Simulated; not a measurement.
**SnSb: course of a relaxation**

All numbers below come from DFT PBEsol, scalar-relativistic, plane waves, PAW. (420 eV cutoff, 10×10×8 k-mesh, Gaussian smearing of 0.10 eV, no spin polarisation)

What was changed: biaxial strain in the a-b plane, c and atoms relaxed: +2.0 %.

Input:

```yaml
crystal:
  lattice:
    - [3.1044708577, 3.1044708577, 0.0]
    - [-3.1044708577, 3.1044708577, 0.0]
    - [0.0, 0.0, 6.0141513871]
  atoms:
    - { symbol: Sn, position: [0.0, 0.0, 0.0] }
    - { symbol: Sn, position: [0.5, 0.5, 0.5] }
    - { symbol: Sb, position: [0.5, 0.5, 0.0] }
    - { symbol: Sb, position: [0.0, 0.0, 0.5] }
basis:
  ecutwfc: 420
kpoints:
  mp_grid: { grid: [10, 10, 8] }
hamiltonian:
  xc: pbesol
scf:
  occupations: { method: gaussian, width: 0.1 }
output:
  forces: true
  stress: true
  eigenvalues: true
relax:
  adjacent_minimum: "off"
  f_tol: 0.008
  max_steps: 40
  cell: { stress_tol: 0.05, fix: [a, b, gamma] }
```

F is the free energy. Steps run on the plane waves of an earlier cell, but the last one, and at times one on the way, on a freshly chosen basis, so a repeated geometry can differ a little in energy. The held parts of the cell keep their stress, so P needn't end at zero.

Steps:

```json
{"step": "1", "F − F(1) (eV)": "0.0000", "largest force component (eV/Å)": "0.000", "V (Å³/atom)": "28.981", "P (GPa)": "-1.37"}
{"step": "2", "F − F(1) (eV)": "-0.0033", "largest force component (eV/Å)": "0.000", "V (Å³/atom)": "29.348", "P (GPa)": "-2.08"}
{"step": "3", "F − F(1) (eV)": "-0.0040", "largest force component (eV/Å)": "0.000", "V (Å³/atom)": "29.248", "P (GPa)": "-1.90"}
{"step": "4", "F − F(1) (eV)": "-0.0043", "largest force component (eV/Å)": "0.000", "V (Å³/atom)": "29.248", "P (GPa)": "-1.90"}
```

Relaxed structure:

```
CELL_PARAMETERS angstrom
3.10447 3.10447 0.00000
-3.10447 3.10447 0.00000
0.00000 0.00000 6.06941
ATOMIC_POSITIONS crystal
Sn 0.00000 0.00000 0.00000
Sn 0.50000 0.50000 0.50000
Sb 0.50000 0.50000 0.00000
Sb 0.00000 0.00000 0.50000
```

It takes space group I4/mmm (No. 139, tetragonal). The conventional cell has a = 4.390 Å, b = 4.390 Å, c = 6.069 Å, α = 90.00°, β = 90.00°, γ = 90.00°. Sn (site symmetry 4/mmm) is surrounded by 6 Sb at 3.03 to 3.10 Å. Sb (site symmetry 4/mmm) has 6 Sn at 3.03 to 3.10 Å as nearest neighbours.

The run converged. The run took of the order of 100 core-seconds.